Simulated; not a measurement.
Write the native input for the program that does the following.

```yaml
Task: band structure
Functional: PBEsol
Potentials_or_basis: built-in PAW
Cutoff: "420 eV (not typed: the program's choice for these potentials)"
k_mesh: 8 × 8 × 4
Occupations: fermi-dirac, width 0.05 eV
Spin: no spin polarisation
Path: "[[\"G\", \"M\", \"K\", \"G\", \"A\", \"L\", \"H\", \"A\"], [\"L\", \"M\"], [\"K\", \"H\"]]"
Points_for_each_segment_of_the_path: 14
```

TiTeSe:

```
Te Se Ti
1.0
     3.68513    0.00000    0.00000
    -1.84256    3.19141    0.00000
     0.00000    0.00000    6.63475
Te Se Ti
1 1 1
Direct
  0.66667 0.33333 0.25167
  0.33333 0.66667 0.76962
  0.00000 0.00000 0.97872
```

The cell comes from a database or a generator and needn't be the stable form of this composition.

One way to write it, as run:

input.yaml

```yaml
crystal:
  lattice:
    - [3.6851279116, 0.0, 0.0]
    - [-1.8425639558, 3.1914143876, 0.0]
    - [0.0, 0.0, 6.6347506049]
  atoms:
    - { symbol: Te, position: [0.6666666667, 0.3333333333, 0.25166794] }
    - { symbol: Se, position: [0.3333333333, 0.6666666667, 0.76961768] }
    - { symbol: Ti, position: [0.0, 0.0, 0.97871539] }
hamiltonian:
  xc: pbesol
  pseudopotentials: { kind: paw }
kpoints:
  mp_grid: { grid: [8, 8, 4] }
  band_path:
    path:
      - [[0.0, 0.0, 0.0], [0.5, 0.0, 0.0], [0.3333333333, 0.3333333333, 0.0], [0.0, 0.0, 0.0], [0.0, 0.0, 0.5], [0.5, 0.0, 0.5], [0.3333333333, 0.3333333333, 0.5], [0.0, 0.0, 0.5]]
      - [[0.5, 0.0, 0.5], [0.5, 0.0, 0.0]]
      - [[0.3333333333, 0.3333333333, 0.0], [0.3333333333, 0.3333333333, 0.5]]
    npoints: 14
scf:
  occupations: { method: fermi_dirac, width: 0.05 }
  n_extra_bands: 7
output:
  forces: true
  stress: true
  eigenvalues: true
  fatbands: true
```

Potentials or basis: built-in PAW.

Run with:

```console
$ dft run input.yaml --threads 2 --pin off --max-ram 5632MiB --backend cpu --events-out ev --progress --plain --runs-dir out
```

Results of the run:

- Pressure: -2.7 GPa
- Largest force: 0.103 eV/Å
- Band gap on the k mesh: none (metal or under the smearing width)

Caveat: spin-orbit coupling is left out, which moves the levels of the heavy elements; this functional lacks dispersion, which binds the layers, so the pressure and a relaxed spacing across them are unreliable; the PAW data sets come from PBE, with cores solved anew for the run's functional, which leaves a small shift of forces and pressure.

Wall time 23 s on 2 threads of Arm Neoverse N1, with other jobs on the host, peak memory 0.43 GiB.
